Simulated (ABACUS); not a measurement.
K2Se:

```
Se K
1.0
     0.00000    3.83800    3.83800
     3.83800    0.00000    3.83800
     3.83800    3.83800    0.00000
Se K
1 2
Direct
  0.00000 0.00000 0.00000
  0.75000 0.75000 0.75000
  0.25000 0.25000 0.25000
```

* Program: ABACUS 3.10.1
* Task: single point
* Functional: PBE
* Potentials or basis: PseudoDojo NC SR 0.4.1 PBE standard
* Cutoff: 1184 eV
* Density cutoff: 4735 eV
* Basis: plane waves
* k mesh: 6 × 6 × 6
* Occupations: fermi-dirac, width 0.05 eV
* Spin: no spin polarisation

On this cell: pressure 0.5 GPa; largest force zero by symmetry; band gap on the k mesh 2.15 eV, indirect (least direct gap 2.29 eV).

The same run follows on a disturbed copy (atoms moved at random, drawn with an rms of 0.05 Å):

```
CELL_PARAMETERS angstrom
0.00000 3.83800 3.83800
3.83800 0.00000 3.83800
3.83800 3.83800 0.00000
ATOMIC_POSITIONS crystal
Se 0.00020 0.99387 0.00734
K 0.75142 0.74938 0.75525
K 0.24767 0.26115 0.24278
```

Problem. What changes?

Solution. The energy moves by +1.9 meV/atom; pressure 0.5 GPa; largest force 0.132 eV/Å; band gap on the k mesh 2.14 eV, indirect (least direct gap 2.27 eV).

Forces in eV/Å, atoms in the order of the input:
```
Se   0.036 -0.075  0.091
K   -0.015 -0.029 -0.012
K   -0.021  0.104 -0.079
```

Stress tensor (GPa, compression positive):
```
 0.48 -0.07  0.13
-0.07  0.48 -0.01
 0.13 -0.01  0.47
```

A k mesh can miss the band edges.

Timing: of two timed runs behind this (PBE single point; inputs of 3 atoms), the shorter took 12 s of wall time and the longer 79 s, on 4 MPI ranks of Intel Xeon 6975P-C (Granite Rapids). Launch command: `OMP_NUM_THREADS=1 mpirun -np 4 abacus > log`. The hosts were shared, so the times are rough.
